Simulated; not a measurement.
Runs of the program on ScS. The structure is cubic, space group Fm-3m (No. 225). The conventional cell has a = 5.166 Å, b = 5.166 Å, c = 5.166 Å, α = 90.00°, β = 90.00°, γ = 90.00°. Around Sc (site symmetry m-3m) lie 6 S at 2.58 Å. S (site symmetry m-3m) is surrounded by 6 Sc at 2.58 Å.

| task | level | potentials or basis | cell | pressure (GPa) | V0 of scaled cells (Å³/atom) | relaxed volume (Å³/atom) | B0 (GPa) |
| --- | --- | --- | --- | --- | --- | --- | --- |
| equation of state | revPBE | built-in PAW | as given | - | (b) | - | (a) |
| relaxation of cell and atoms | SVWN5 | built-in PAW | relaxed | 0.0 | - | 16.55 | - |
| relaxation of cell and atoms | BLYP+D4 | built-in PAW | relaxed | 0.0 | - | 17.38 | - |
| equation of state | PBE | built-in PAW large core | as given | - | 17.75 | - | 100 |
| relaxation of cell and atoms | PBEsol+D3(BJ) | built-in PAW | relaxed | 0.0 | - | 16.43 | - |

Alike in all rows: no spin polarisation; k mesh 9 × 9 × 9; cutoff (eV) 420; smearing fermi-dirac 0.05 eV.

Question: Estimate the missing entries.

Answer: (a) 94; (b) 18.13.

Caveats: the plane-wave basis is chosen anew once the cell has moved, so the energies of steps on either side of that aren't comparable (some runs); the PAW data sets come from PBE, with cores solved anew for the run's functional, which leaves a small shift of forces and pressure (some runs); the potentials were made for another functional, which shifts forces and pressure (some runs); this set keeps more shells in the core, which shifts pressures and gaps (some runs).

Wall-clock times with 2 atoms in the input: SVWN5 cell relaxation, 1.8 s; PBEsol+D3(BJ) cell relaxation, 1.9 s; BLYP+D4 cell relaxation, 2.3 s; PBE equation of state, 4.8 s; revPBE equation of state, 5.1 s. They ran on 2 threads of Arm Neoverse V2. This isn't a like-for-like benchmark. The hosts were shared with other jobs. The program was a development build.
